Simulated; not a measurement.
## Mo3Ir: competing structures

The calculation used an electronic-structure code, DFT PBE, scalar-relativistic, plane waves, PAW. All cells share a 420 eV cutoff and Γ-centred k meshes spaced at most 0.3 Å⁻¹ (0.19 for metals, 2π included).

All energies are static (0 K, no zero-point motion). The comparison covers the computed candidates alone. The k mesh leaves about 4 meV/atom of noise in metals. Spin–orbit coupling is left out. No run is spin-polarised.

```
#        started from         space group  atoms  V (Å³/atom)  ΔE (meV/atom)  gap on mesh (eV)
1       database cell     Pm-3n (No. 223)      8         15.5              0              0.00
2   Cu3Au (L1_2) type     Pm-3m (No. 221)      4         15.5             87              0.00
3  TiAl3 (D0_22) type    I4/mmm (No. 139)      4         15.5            127              0.00
4  Ni3Sn (D0_19) type  P6_3/mmc (No. 194)      8         15.5            137              0.00
5          Na3As type  P6_3/mmc (No. 194)      8         16.5            342              0.00
```

The lowest structure: Space group Pm-3n (No. 223), cubic, a = 4.990 Å. Mo is coordinated by 2 Mo at 2.49 Å, 4 Ir at 2.79 Å and 8 Mo at 3.06 Å; around Ir lie 12 Mo at 2.79 Å. Its energy against the elements is -0.10 eV/atom. Formation energies are uncorrected and refer to the lowest elemental structures computed at the same level.

```cif
data_structure
_symmetry_space_group_name_H-M 'Pm-3n'
_symmetry_Int_Tables_number 223
_cell_length_a 4.9897
_cell_length_b 4.9897
_cell_length_c 4.9897
_cell_angle_alpha 90.000
_cell_angle_beta 90.000
_cell_angle_gamma 90.000
_cell_volume 124.23
loop_
_atom_site_label
_atom_site_type_symbol
_atom_site_symmetry_multiplicity
_atom_site_Wyckoff_symbol
_atom_site_fract_x
_atom_site_fract_y
_atom_site_fract_z
_atom_site_occupancy
Mo1 Mo 6 c 0.50000 0.25000 0.00000 1
Ir1 Ir 2 a 0.50000 0.50000 0.50000 1
```

The second: Space group Pm-3m (No. 221), cubic, a = 3.954 Å. Mo has 4 Ir at 2.80 Å and 8 Mo at 2.80 Å; around Ir lie 12 Mo at 2.80 Å.

Timing: 9 of the runs behind this took 2.9 s to 5.6 min of wall time each (median 30 s), on 1 to 4 threads of Arm Neoverse V1 or Intel Xeon Platinum 8488C (Sapphire Rapids), where recorded. Launch command of the longest: `dft run input.yaml --threads 1 --pin off --max-ram 2560MiB --backend cpu --events-out ev --progress --plain --runs-dir out`. Some hosts were shared, so the times are rough. The program was a development build.
